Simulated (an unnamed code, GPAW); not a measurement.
## A script for GeI2 (PBE in single-zeta orbitals)

These are simulated results from GPAW 26.7.0, not measurements. The cell began as a measured structure and was relaxed with r2SCAN+rVV10 in plane waves (unnamed code). All runs are without spin polarisation.

It is trigonal, P-3m1 (No. 164); a = 4.224 Å, c = 6.883 Å in the conventional setting, 35.46 Å³ an atom. Ge has 6 I at 3.00 Å; I has 3 Ge at 3.00 Å.

The basis is minimal: single zeta, one radial function for each shell that the log's basis lists. It describes the filled bands fairly and the empty ones poorly.

The script, run.py:

```python
import json
from ase import Atoms
from gpaw import GPAW, PW, FermiDirac

atoms = Atoms(['Ge', 'I', 'I'],
              cell=[[4.224427, 0.0, 0.0], [-2.112214, 3.658461, -0.0], [0.0, -0.0, 6.883311]],
              scaled_positions=[[0.0, -0.0, 0.0], [0.333333, 0.666667, 0.253718], [0.666667, 0.333333, 0.746282]],
              pbc=True)
calc = GPAW(mode='lcao', basis='sz(dzp)', h=0.2, xc='PBE', kpts={'size': (6, 6, 4), 'gamma': True},
            occupations=FermiDirac(0.02), maxiter=100, legacy_gpaw=True, txt='gpaw.txt')
atoms.calc = calc
res = {'energy': atoms.get_potential_energy(force_consistent=True)}
res['electrons'] = calc.get_number_of_electrons()
res['k'] = calc.get_ibz_k_points().tolist()
res['levels'] = [calc.get_eigenvalues(kpt=i).tolist() for i in range(len(res['k']))]
points = [[0.0, 0.0, 0.0], [0.5, 0.0, 0.0], [0.333333, 0.333333, 0.0], [0.0, 0.0, 0.5], [0.5, 0.0, 0.5], [0.333333, 0.333333, 0.5], [-0.151042, 0.0, -0.294271]]
bands = calc.fixed_density(kpts=points, symmetry='off', txt='bands.txt')
res['points'] = [bands.get_eigenvalues(kpt=i).tolist() for i in range(len(points))]
json.dump(res, open('results.json', 'w'))
print('free energy (eV):', round(res['energy'], 5))
```

Command: `python run.py`.

The log gpaw.txt, trimmed of paths, versions and times, then the last line on the terminal. An iter line gives the energy in eV and the logarithms of the changes of orbitals (plane waves alone) and density (c: converged):

```
___ ___ ___ _ _ _
 |   |   |_  | | | |

 | | | | | . | | | |

 |__ |  _|___|_____|  26.7.0
 |___|_|

Input parameters:
  basis: sz(dzp)
  h: 0.2
  kpts: {gamma: True,
         size: (6, 6, 4)}
  maxiter: 100
  mode: lcao
  occupations: {fixmagmom: False,
                name: fermi-dirac,
                width: 0.02}
  xc: PBE

System changes: positions, numbers, cell, pbc, initial_charges, initial_magmoms

Initialize ...

species:
  Ge:
    name:    Germanium
    Z:       32.0
    valence: 4
    core:    28
    charge:  0.0  # [|e|]
    compensation charges:
      type: gauss
      rc: 0.32  # [Å]
      lmax: 2
    cutoffs:
      filter: 1.77  # [Å]
      core: 3.42  # [Å]
    projectors
    | kind |    occ | energy [eV] | rcut [Å] |

    |------|--------|-------------|----------|

    |   4s |  2.000 |     -11.726 |    1.005 |

    |   4p |  2.000 |      -3.896 |    1.005 |

    |    s |        |      15.485 |    1.005 |

    |    p |        |      23.315 |    1.005 |

    |    d |        |       0.000 |    1.005 |

    LCAO basis set for Ge:
      Name: sz(dzp)
      Number of radial functions: 2
      Number of spherical harmonics: 4
        l=0, rc=6.6406 Bohr: 4s-sz confined orbital
        l=1, rc=8.9688 Bohr: 4p-sz confined orbital
      Number of RI-basis functions 0

  I:
    name:    Iodine
    Z:       53.0
    valence: 7
    core:    46
    charge:  0.0  # [|e|]
    compensation charges:
      type: gauss
      rc: 0.37  # [Å]
      lmax: 2
    cutoffs:
      filter: 2.06  # [Å]
      core: 2.90  # [Å]
    projectors
    | kind |    occ | energy [eV] | rcut [Å] |

    |------|--------|-------------|----------|

    |   5s |  2.000 |     -17.382 |    1.164 |

    |   5p |  5.000 |      -7.088 |    1.164 |

    |    s |        |       9.829 |    1.164 |

    |    p |        |      20.123 |    1.164 |

    |    d |        |       0.000 |    1.164 |

    LCAO basis set for I:
      Name: sz(dzp)
      Number of radial functions: 2
      Number of spherical harmonics: 4
        l=0, rc=5.8750 Bohr: 5s-sz confined orbital
        l=1, rc=7.5156 Bohr: 5p-sz confined orbital
      Number of RI-basis functions 0

Reference energy: -444179.229185  # eV

Spin-paired calculation

Convergence criteria:
 Maximum [total energy] change in last 3 cyles: 0.0005 eV / valence electron
 Maximum integral of absolute [dens]ity change: 0.0001 electrons / valence electron
 Maximum integral of absolute [eigenst]ate change: 4e-08 eV^2 / valence electron
 Maximum number of scf [iter]ations: 100
 (Square brackets indicate name in SCF output, whereas a 'c' in
 the SCF output indicates the quantity has converged.)

Symmetries present (total): 2

  ( 1  0  0)  (-1  0  0)
  ( 0  1  0)  ( 0 -1  0)
  ( 0  0  1)  ( 0  0 -1)

144 k-points: 6 x 6 x 4 Monkhorst-Pack grid + [1/12,1/12,1/8]
76 k-points in the irreducible part of the Brillouin zone
       k-points in crystal coordinates                weights
   0:     0.00000000    0.00000000    0.00000000          1/144
   1:     0.00000000    0.00000000    0.25000000          2/144
   2:     0.00000000    0.00000000    0.50000000          1/144
   3:     0.00000000    0.16666667   -0.25000000          2/144
   4:     0.00000000    0.16666667    0.00000000          2/144
   5:     0.00000000    0.16666667    0.25000000          2/144
   6:     0.00000000    0.16666667    0.50000000          2/144
   7:     0.00000000    0.33333333   -0.25000000          2/144
   8:     0.00000000    0.33333333    0.00000000          2/144
   9:     0.00000000    0.33333333    0.25000000          2/144
          ...
  75:     0.50000000    0.50000000    0.50000000          1/144

Wave functions: LCAO
  Diagonalizer: Serial LAPACK
  Atomic Correction: dense with blas
  Data-type: complex

Occupation numbers: Fermi-Dirac:
  width: 0.0200  # eV

Eigensolver
   LCAO using direct dense diagonalizer

Densities:
  Coarse grid: 20*20*36 grid
  Fine grid: 40*40*72 grid
  Total Charge: 0.000000

Density mixing:
  Method: separate
  Backend: msr1
  Linear mixing parameter: 0.05
  old densities: 10
  Width of damping distribution: 1.1
  Damping of long wavelength oscillations: 20

Hamiltonian:
  XC and Coulomb potentials evaluated on a 40*40*72 grid
  Using the PBE Exchange-Correlation functional
  Interpolation: tri-quintic (5. degree polynomial)
  Poisson solver: FastPoissonSolver using
    Stencil: 8*3+1=25 point O(h^6) finite-difference Laplacian
    FFT axes: [np.int64(0), np.int64(1), np.int64(2)]
    FST axes: []

XC parameters: PBE with 2 nearest neighbor stencil

Total number of cores used: 1

Number of atoms: 3
Number of atomic orbitals: 12
Number of bands in calculation: 12
Number of valence electrons: 18
Bands to converge: occupied
Positions:
   0 Ge     0.000000    0.000000    0.000000    ( 0.0000,  0.0000,  0.0000)
   1 I     -0.000002    2.438975    1.746420    ( 0.0000,  0.0000,  0.0000)
   2 I      2.112215    1.219486    5.136891    ( 0.0000,  0.0000,  0.0000)

Unit cell:
           periodic     x           y           z      points  spacing
  1. axis:    yes    4.224427    0.000000    0.000000    20     0.1829
  2. axis:    yes   -2.112214    3.658461   -0.000000    20     0.1829
  3. axis:    yes    0.000000   -0.000000    6.883311    36     0.1912

  Lengths:   4.224427   4.224427   6.883311
  Angles:   90.000000  90.000000 120.000007

Effective grid spacing dv^(1/3) = 0.1948

iter:   1    -7.313265        c
iter:   2    -7.270481        c -1.33
iter:   3    -7.121218        c -1.37
iter:   4    -7.115173        c -1.98
iter:   5    -7.113777c       c -2.33
iter:   6    -7.113753c       c -3.31
iter:   7    -7.113751c       c -3.66
iter:   8    -7.113751c       c -4.71c

Converged after 8 iterations.

Energy contributions relative to reference atoms: (reference = -444179.229185)

Kinetic:        +51.177778
Potential:      -47.379845
External:        +0.000000
XC:             -10.904773
Entropy (-ST):   -0.000000
Local:           -0.006911
SIC:             +0.000000
--------------------------
Free energy:     -7.113751
Extrapolated:    -7.113751

Showing only first 2 kpts
 Kpt  Band  Eigenvalues  Occupancy
  0     7      2.51562    2.00000
  0     8      2.55592    2.00000
  0     9      5.74052    0.00000
  0    10      6.15812    0.00000

  1     7      2.59982    2.00000
  1     8      3.20937    2.00000
  1     9      5.58018    0.00000
  1    10      6.10088    0.00000

Fermi level: 4.75207

Gap: 1.848 eV
Transition (v -> c):
  (s=0, k=2, n=8, [0.00, 0.00, 0.50]) -> (s=0, k=2, n=9, [0.00, 0.00, 0.50])
No difference between direct/indirect transitions

free energy (eV): -7.11375
```

The gap in the log is over the mesh alone; results.json adds the listed points. PBE in single-zeta orbitals gives a gap of 1.85 eV. On the same cell, plane-wave PBE (unnamed code, 12×12×4 k points and the special points) gives a gap of 1.92 eV and r2SCAN a gap of 2.22 eV; on shared hosts these took about 23 and 61 core-seconds on the 3-atom cell. Spin-orbit coupling, left out in all these runs, can cut or reorder the gap by tenths of an eV, up to about 1 eV with Pb or Bi.

No spin-orbit coupling is included; it can move band edges with weight on the heavy atoms by tenths of an eV.
